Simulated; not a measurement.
Crystal: YSb.

```xyz
2
Lattice="-0.0654 3.1196 3.1093 3.0850 -0.0249 3.0688 3.0550 3.0491 0.0051" Properties=species:S:1:pos:R:3 pbc="T T T"
Sb    0.0000    0.0000    0.0000
Y     3.0372    3.0719    3.0916
```

The cell isn't the ideal one: cell strained at random at fixed volume.

- Program: an electronic-structure code
- Task: relaxation of cell and atoms
- Functional: PBEsol
- Potentials or basis: all-electron LAPW, scalar-relativistic
- Basis error allowed: 0.0005 eV/atom
- k mesh: 8 × 8 × 8
- Occupations: fermi-dirac, width 0.1 eV
- Spin: no spin polarisation
- Hubbard terms: Y d U = 3.5 eV

At the start: volume 29.65 Å³/atom.

Task: Where does the relaxation end?

Result: Over 5 steps the energy falls by 12.1 meV/atom and the volume is 30.99 Å³/atom (+4.5 %); space group Fm-3m (No. 225, to 0.05 Å).

The path:
| step | energy change (eV) | largest force (eV/Å) | volume (Å³) |
| --- | --- | --- | --- |
| 1 | 0.0000 | 0.0000 | 59.29 |
| 2 | -0.0215 | 0.0000 | 63.04 |
| 3 | -0.0241 | 0.0000 | 62.04 |
| 4 | -0.0242 | 0.0000 | 61.98 |
| 5 | -0.0242 | 0.0000 | 61.98 |

Final structure:
```xyz
2
Lattice="-0.0001 3.1410 3.1410 3.1409 0.0000 3.1409 3.1409 3.1409 0.0000" Properties=species:S:1:pos:R:3 pbc="T T T"
Sb    0.0000    0.0000    0.0000
Y     3.1409    3.1409    3.1410
```

Caveat: U is the effective U less J, on atomic orbitals that reach past the spheres; U without spin polarisation on a metal has little footing; the U is typed as a test and isn't derived for this compound.

Time and hardware: the PBEsol+U cell relaxation behind this (2 atoms in its input) took 6.2 min on one thread of Intel Xeon Platinum 8259CL (Skylake/Cascade Lake), with a peak memory of 1.3 GiB. Command: `dft run input.yaml --threads 1 --pin off --max-ram 2560MiB --backend cpu --events-out ev --progress --plain --runs-dir out`. The host was shared with other jobs. The program was a development build.
